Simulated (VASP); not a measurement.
Write the native input for VASP 6.6.1 that does the following.

```yaml
Task: relaxation of cell and atoms
Functional: PBE
Dispersion: D3(BJ)
Potentials_or_basis: VASP PAW PBE potentials, release 64 (Bi_d, S, I)
Cutoff: 600 eV
k_mesh: 4 × 8 × 4
Occupations: gaussian, width 0.03 eV
Spin: no spin polarisation
Further_INCAR_settings: ALGO = Normal; EDIFF = 1e-07; IBRION = 2; EDIFFG = -0.005; NSW = 90; ISIF = 3
```

The structure of BiSI lies in POSCAR:

```
BiSI                                    
1.0
    8.4538104704     -0.0000000000      0.0000000000
   -0.0000000000      4.1556490411      0.0000000000
    0.0000000000      0.0000000000     10.1919573668
  Bi              S               I             
     4     4     4
Direct
     0.1377632706499836    0.2500000000000000    0.8774007555200889
     0.8622367293500162    0.7500000000000000    0.1225992444799111
     0.6377632706499838    0.2500000000000000    0.6225992444799111
     0.3622367293500163    0.7500000000000000    0.3774007555200888
     0.8391800315262470    0.2500000000000000    0.9472505925775005
     0.1608199684737532    0.7500000000000000    0.0527494074224995
     0.3391800315262468    0.2500000000000000    0.5527494074224995
     0.6608199684737530    0.7500000000000000    0.4472505925775005
     0.5075327137801311    0.2500000000000000    0.1684600103632484
     0.4924672862198690    0.7500000000000000    0.8315399896367515
     0.0075327137801312    0.2500000000000000    0.3315399896367516
     0.9924672862198690    0.7500000000000000    0.6684600103632485
```

One way to write it, as run:

INCAR

```
SYSTEM = BiSI
PREC = Accurate
ENCUT = 600
EDIFF = 1E-7
ISMEAR = 0
SIGMA = 0.03
LREAL = .FALSE.
LASPH = .TRUE.
NELM = 80
ALGO = Normal
ISIF = 3
LWAVE = .FALSE.
LCHARG = .FALSE.
GGA = PE
IVDW = 12
IBRION = 2
NSW = 90
EDIFFG = -0.005
KPAR = 4
```

KPOINTS

```
regular mesh
0
G
  4 8 4
  0 0 0
```

Potentials or basis: VASP PAW PBE potentials, release 64 (Bi_d, S, I).

Launch:

```console
$ cat potpaw_PBE.64/Bi_d/POTCAR potpaw_PBE.64/S/POTCAR potpaw_PBE.64/I/POTCAR > POTCAR
$ mpirun -np 4 vasp_std > vasp.out
```

It gave:

The relaxed volume is 29.85 Å³/atom and the relaxed cell is a = 8.455 Å, b = 4.156 Å, c = 10.194 Å, α = 90.00°, β = 90.00°, γ = 90.00°. The space group after relaxing (to 0.05 Å) is Pnma (No. 62), the energy gained by relaxing is 0.0 meV/atom and the ionic steps are 3. The pressure after relaxing is 0.0 GPa, the band gap on the k mesh is 1.74 eV, indirect (least direct gap 1.77 eV) and the dispersion energy per atom is -0.381 eV.

Caveat: spin-orbit coupling is left out, which as a rule narrows the gap of such compounds by several tenths of an eV.

Wall time 22 min on 4 MPI ranks on Intel(R) Xeon(R) Platinum 8259CL CPU @ 2.50GHz (Skylake/Cascade Lake), with other jobs on the host, peak memory 1.2 GiB a rank.
